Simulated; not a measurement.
**NaVS2: computed properties**

All numbers below come from DFT PBEsol, scalar-relativistic, plane waves, PAW.

Cutoff 420 eV; k points 12×12×12 on the computed 4-atom cell (Γ-centred); Gaussian smearing, width 0.10 eV; no spin polarisation.

The structure is relaxed at this level of theory with its symmetry kept. Whether it is the stable form of this composition wasn't checked.

```
CELL_PARAMETERS angstrom
1.66311 0.96020 6.86334
-1.66311 0.96020 6.86334
0.00000 -1.92040 6.86334
ATOMIC_POSITIONS crystal
Na 0.83459 0.83459 0.83459
V 0.00185 0.00185 0.00185
S 0.60034 0.60034 0.60034
S 0.40322 0.40322 0.40322
```

Task: Formation energy from the elements' standard states (uncorrected)?

Result: -1.027 eV/atom.

Task: Density of states at the Fermi level?

Result: 1.61 states/eV per cell.

Task: Löwdin character within 0.5 eV of the Fermi level?

Result: V 3d 80 %, S 3p 15 %.

Task: Bulk modulus?

Result: 73 GPa.

Task: Its pressure derivative?

Result: 4.4.

Task: Bader charges (e)?

Result: Na (1 in the cell) 0.82, V (1 in the cell) 1.38, S (1 in the cell) -1.10, S (1 in the cell) -1.10.

A ferromagnetic start lost its moments in a first run, so spin was left out; other magnetic orders weren't tried.

Cost: 6 runs of about 13 core-minutes in all, on Arm Neoverse V1 (shared hosts).